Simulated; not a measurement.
Input and command of a calculation (plane waves; scalar-relativistic PAW potentials unless the input names others):

```yaml
crystal:
  lattice:
    - [3.5439254116, 0.0, 0.0]
    - [-1.7719627058, 3.0691294355, 0.0]
    - [0.0, 0.0, 5.4984651199]
  atoms:
    - { symbol: "Y", position: [0.3333333333, 0.6666666667, 0.25] }
    - { symbol: "Y", position: [0.6666666667, 0.3333333333, 0.75] }
basis:
  ecutwfc: 420
kpoints:
  mp_grid: { grid: [15, 14, 9] }
hamiltonian:
  xc: pbe
scf:
  occupations: { method: gaussian, width: 0.1 }
  max_iter: 75
output:
  forces: true
  eigenvalues: true
  stress: true
```

```bash
dft run input.yaml --threads 1 --pin off --max-ram 2560MiB --backend cpu --events-out ev --progress --plain --runs-dir out
```

Abridged log:
```
Pseudopotentials: kind: paw
Pseudopotential: Y, paw, valence charge 11, recommended cutoff 420 eV (normal)
Functional definition: PBE
Crystal: 2 atoms, lattice volume = 59.806 Å³
Basis set: ecut = 420 eV, 1153 PW (Γ), exchange–correlation on 48×48×80 points (8 copies of the dense FFT grid, shifted against one another)
Bands: 15, of which v1, the nominal top of the filled ones, is band 11 counted from 1 (10 counted from 0)
Symmetry: 4 space group operations
k-points: 530 of 1890
Initial density: superposition of atomic densities (neutral atoms: chi_scale 0, normalization atom), corrected by the library's trained network
Initial wavefunctions: pseudopotential atomic-orbital guess
Functional: x = pbe(κ = 0.804, μ = 0.21951497), c = pbe(β = 0.06672455)
SCF iter   1: F=—  HF=-7697.268108 eV  |F-HF|=—  |Δ(HF+E_count)|=         —  Δρ=1.91e-3  dr2=2.34e-3  ethr=1.77e-3  ⟨swp⟩=4.4  Hψ=34873  notcnv=0
SCF iter   2: F=—  HF=-7697.268107 eV  |F-HF|=—  |Δ(HF+E_count)|=   7.51e-7  Δρ=1.26e-3  dr2=1.02e-3  ethr=1.06e-5  ⟨swp⟩=2.3  Hψ=16967  notcnv=0
SCF iter   3: F=—  HF=-7697.268173 eV  |F-HF|=—  |Δ(HF+E_count)|=   6.60e-5  Δρ=2.72e-4  dr2=5.05e-5  ethr=4.63e-6  ⟨swp⟩=2.1  Hψ=9398  notcnv=0
SCF iter   4: F=—  HF=-7697.268157 eV  |F-HF|=—  |Δ(HF+E_count)|=   1.60e-5  Δρ=1.57e-4  dr2=1.03e-5  ethr=2.30e-7  ⟨swp⟩=2.5  Hψ=12204  notcnv=0
SCF iter   5: F=-7697.268156 eV  HF=-7697.268156 eV  |F-HF|=1.26e-8  |Δ(HF+E_count)|=   1.49e-6  Δρ=1.61e-5  dr2=9.58e-8  ethr=4.66e-8  ⟨swp⟩=2.0  Hψ=13250  notcnv=0
SCF iter   6: F=-7697.268156 eV  HF=-7697.268156 eV  |F-HF|=8.59e-9  |Δ(HF+E_count)|=   3.63e-8  Δρ=5.56e-6  dr2=1.41e-8  ethr=4.35e-10  ⟨swp⟩=2.2  Hψ=29393  notcnv=0
SCF 1 converged in 6 iterations: F = -7697.268156 eV  dr2 = 1.41e-8
SCF converged after 6 iterations
Free energy (F): -7697.268156 eV
Harris-Foulkes:  -7697.268156 eV  (|F-HF|=8.59e-9)
Internal energy: -7697.247765 eV  (E = F + TS)
E sigma→0 (E₀):  -7697.257960 eV
Entropy (-TS):   -0.020391 eV (-10.196 meV/atom)
Fermi energy:    10.441525 eV
--- Forces (eV/Å), atoms counted from 1 ---
  atom   1  Y      0.00005542     0.00170224     0.00000000
  atom   2  Y     -0.00005542    -0.00170224     0.00000000
--- Stress (GPa, compression-positive) ---
        4.396576       0.008034       0.000000
        0.008034       4.382306       0.000000
        0.000000       0.000000       4.569627
  P = ⅓ Tr σ = 4.4495 GPa (44.495 kbar)
```

Question: Find the fault.

Answer: The fault is a mesh that breaks the symmetry (kpoints.mp_grid.grid: [15, 15, 8] → [15, 14, 9], the first being the value of the sound run). Setting it back cures it. The log, from which this was withheld above, says: «Warning: crystal.symmetry: narrowed to the stabiliser of the k-point mesh — unitary ops 24 → 4; excluded 20 operations that carry a point of the 15×14×9 mesh (shift [0, 0, 0]) off the mesh (the run samples exactly the mesh kpoints.mp_grid names, as under crystal.symmetry.detect: false, and its converged state has the mesh's symmetry, not the crystal's; ε∞ …» The run converged all the same, with an energy at zero smearing 1.99 meV/atom above the reference's, pressure 4.45 GPa, largest force 0.002 eV/Å, no gap on the mesh, so convergence alone doesn't show that an input is right. A reference run on usual settings, whose relaxation ended at this geometry, converged, and the end of its own relaxation has pressure 4.40 GPa, largest force 0.000 eV/Å, no gap on the mesh (its cell was held, or driven to that pressure on purpose).

The run took 19 s on 1 thread of Arm Neoverse V2, with other jobs on the host, peak memory 0.68 GiB.